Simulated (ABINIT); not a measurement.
LaSb:

```
La Sb
1.0
     0.00000    3.24500    3.24500
     3.24500    0.00000    3.24500
     3.24500    3.24500    0.00000
La Sb
1 1
Direct
  0.00000 0.00000 0.00000
  0.50000 0.50000 0.50000
```

```yaml
Program: ABINIT 10.8.3 (patched build)
Task: single point
Functional: PBEsol
Potentials_or_basis: PseudoDojo NC SR PBEsol v0.4.1 standard
Cutoff: 1497 eV
k_mesh: 7 × 7 × 7
Occupations: fermi-dirac, width 0.05 eV
Spin: no spin polarisation
```

On this cell: pressure -1.0 GPa; largest force zero by symmetry; band gap on the k mesh none (metal or under the smearing width).

The same run follows on a disturbed copy (atoms moved at random, drawn with an rms of 0.05 Å):

```
La Sb
1.0
     0.00000    3.24500    3.24500
     3.24500    0.00000    3.24500
     3.24500    3.24500    0.00000
La Sb
1 1
Direct
  0.99346 0.99185 0.01629
  0.49396 0.49807 0.50221
```

What changes?

The energy (extrapolated to zero smearing) moves by +2.7 meV/atom; pressure -0.9 GPa; largest force 0.194 eV/Å; band gap on the k mesh none (metal or under the smearing width).

Forces in eV/Å, atoms in the order of the input:
```
La  -0.089 -0.154  0.076
Sb   0.089  0.154 -0.076
```

Stress tensor (GPa, compression positive):
```
-0.96 -0.03  0.01
-0.03 -0.88  0.02
 0.01  0.02 -0.97
```

Of two timed runs behind this (PBEsol single point; inputs of 2 atoms), the shorter took 85 s of wall time and the longer 9.6 min, on 4 MPI ranks of AMD EPYC 9R45 (Zen 5). Launch command: `mpirun --bind-to none -np 4 abinit run.abi > log 2>&1`. The hosts were shared with other jobs.
